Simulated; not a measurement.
Point defect: Co on a Zr site in ZrS$_{2}$

The calculation used DFT PBE, scalar-relativistic, plane waves, PAW. Settings: 420 eV cutoff, 2×2×2 k-mesh, shifted by half a step, Gaussian smearing of 0.01 eV, collinear spin.

Host crystal, relaxed:

```
Zr S
1.0
     3.68521    0.00000    0.00000
    -1.84260    3.19148    0.00000
     0.00000    0.00000    6.75791
Zr S
1 2
Direct
  0.00000 0.00000 0.00000
  0.66667 0.33333 0.78568
  0.33333 0.66667 0.21432
```

Supercell of 48 atoms, rows in host cell vectors: -3 -2 1; 1 -2 -1; 3 2 1. Atoms relax at the host's cell, keeping the symmetry that the supercell leaves at the site. The cell is small, so energies carry finite-size errors of tenths of an eV. The host's Kohn–Sham gap is 1.14 eV. Atoms are taken from and returned to the elements' standard states. Charged cells are corrected for image charges with the computed static dielectric tensor (mean 36.6) and aligned with the host's potential at far atoms (alignment terms reach 0.19 eV). No band-filling term is added, and the Fermi level counts from the host's valence band top.

Starting moments were lost in some runs.

Defect: Co on a Zr site set at (0.000, 0.000, 0.000) of the host cell. Before relaxation its nearest neighbours are 6 S at 2.57 Å.

| charge | E_f at the valence band top (eV) | over the neutral state (eV) | moment (μB) | largest move (Å) | atoms near the site |
| --- | --- | --- | --- | --- | --- |
| +1 | 5.53 | 0.05 | 1.00 | 0.23 | 6 S at 2.35 Å |
| 0 | 5.48 | 0.00 | 0.99 | 0.22 | 6 S at 2.35 Å |
| -1 | 5.71 | 0.23 | 0.00 | 0.21 | 6 S at 2.37 Å |

Among the charges computed the stable one is 0 at the valence band top, changing to -1 at 0.23 eV. In charge +1 the extra carrier would gain by moving to a band edge of the host, so it isn't bound in the gap. In charge +1, 0 the cell has partly filled bands: a level of the defect may be part filled, the carrier may sit in the host's bands, or levels may cross between the k points, so transitions that involve it are doubtful.

Run times: 6 of the runs behind this (inputs of 2 to 48 atoms) took 11 s to 7.7 min of wall time each (median 35 s), on 1 to 10 threads of various AMD EPYC and Intel Xeon processors (where recorded). For example: PBE single point, 25 s on 4 threads; PBE relaxation (2 runs), 5.2 to 7.7 min each on 4 threads. Launch command of the longest: `dft run input.yaml --threads 4 --pin off --max-ram 10240MiB --backend cpu --events-out ev --progress --plain --runs-dir out`. Each time covers all that its run computed. Some machines were shared, and the program was a development build.
